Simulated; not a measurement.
# Exchange couplings of GdAl (Pm-3m)

The geometry is a structure from the Materials Project, repeated to hold the magnetic orders, held fixed and not relaxed.

Functional, mesh and filling: PBE, 5×7×5 k mesh, Fermi–Dirac smearing of 0.05 eV. PAW means the program on its default frozen-core files. Site moments are integrated in spheres about the atoms.

The run was typed so:

```yaml
crystal:
  lattice:
    - [0.0, 3.62796413, 3.62796413]
    - [3.62796413, 0.0, 0.0]
    - [0.0, 3.62796413, -3.62796413]
  atoms:
    - { symbol: Gd, position: [0.0, 0.0, 0.0], spin: 7.0 }
    - { symbol: Gd, position: [0.5, 0.0, 0.5], spin: -7.0 }
    - { symbol: Al, position: [0.5, 0.5, 0.0] }
    - { symbol: Al, position: [0.0, 0.5, 0.5] }
magnetization:
  spin_polarized: true
kpoints:
  mp_grid: { grid: [5, 7, 5] }
scf:
  occupations: { method: fermi_dirac, width: 0.05 }
  lower_state_search: "off"
hamiltonian:
  xc: pbe
  pseudopotentials: { kind: paw }
output:
  eigenvalues: false
  eigenstates:
    nscf_kmesh: { grid: [5, 7, 5] }
    top_band: c66
    exchange_couplings: { magnetic: [{ species: Gd }] }
```

Command: `dft run input.yaml --threads 2 --pin off --max-ram 6144MiB --backend cpu --events-out ev --progress --plain --runs-dir out`

Site moments (μB): Gd1 7.02, Gd2 -7.02, Al3 0.00, Al4 0.00. Cell moment 0.00 μB.

Couplings come from the force theorem (directions of the magnetic atoms constrained, all else relaxed) on a 5×7×5 mesh, with E = −Σ J e_i·e_j over ordered pairs of unit vectors, so positive J favours parallel moments.

```json
{"pair": "Gd1–Gd at 3.63 Å, set 1", "count": "2", "J PAW (meV)": "+3.23"}
{"pair": "Gd1–Gd at 3.63 Å, set 2", "count": "4", "J PAW (meV)": "+2.92"}
{"pair": "Gd1–Gd at 5.13 Å, set 1", "count": "4", "J PAW (meV)": "-0.19"}
{"pair": "Gd1–Gd at 5.13 Å, set 2", "count": "8", "J PAW (meV)": "-0.18"}
{"pair": "Gd1–Gd at 6.28 Å", "count": "8", "J PAW (meV)": "-1.34"}
{"pair": "Gd1–Gd at 7.26 Å, set 1", "count": "4", "J PAW (meV)": "+0.10"}
{"pair": "Gd1–Gd at 7.26 Å, set 2", "count": "2", "J PAW (meV)": "0.00"}
{"pair": "Gd1–Gd at 8.11 Å, set 1", "count": "16", "J PAW (meV)": "-0.17"}
{"pair": "Gd1–Gd at 8.11 Å, set 2", "count": "8", "J PAW (meV)": "-0.23"}
{"pair": "Gd1–Gd at 8.89 Å, set 1", "count": "8", "J PAW (meV)": "-0.13"}
{"pair": "Gd1–Gd at 8.89 Å, set 2", "count": "16", "J PAW (meV)": "-0.06"}
{"pair": "Gd1–Gd at 10.26 Å, set 1", "count": "4", "J PAW (meV)": "-0.16"}
{"pair": "Gd1–Gd at 10.26 Å, set 2", "count": "8", "J PAW (meV)": "-0.18"}
```

Pairs at one distance with different couplings are listed as sets.

The program reports that this state isn't the lowest of its own couplings. The gain of the softest rotation is smaller than what its band sum leaves out of a whole turn, though, so more bands could change its sign.

The couplings come from one mesh, and their convergence in k wasn't tested.

Without U a semilocal functional puts the f levels too near the Fermi level, which can change moments and the order of magnetic states; site and cell moments are spin moments. The runs typed with the search for lower states off end where their start leads. Spin–orbit coupling is left out although heavy atoms are present. With open f shells a run can end in a state that isn't the lowest. None of this fixes the real material's magnetic order: only patterns that fit the cell were computed, without spin fluctuations and on one mesh and smearing, with a functional that can overstate moments.

The run behind this (4 atoms in its input) took 98 s on 2 threads of Arm Neoverse V2, with a peak memory of 1.4 GiB. The host was shared, and the program was a development build.
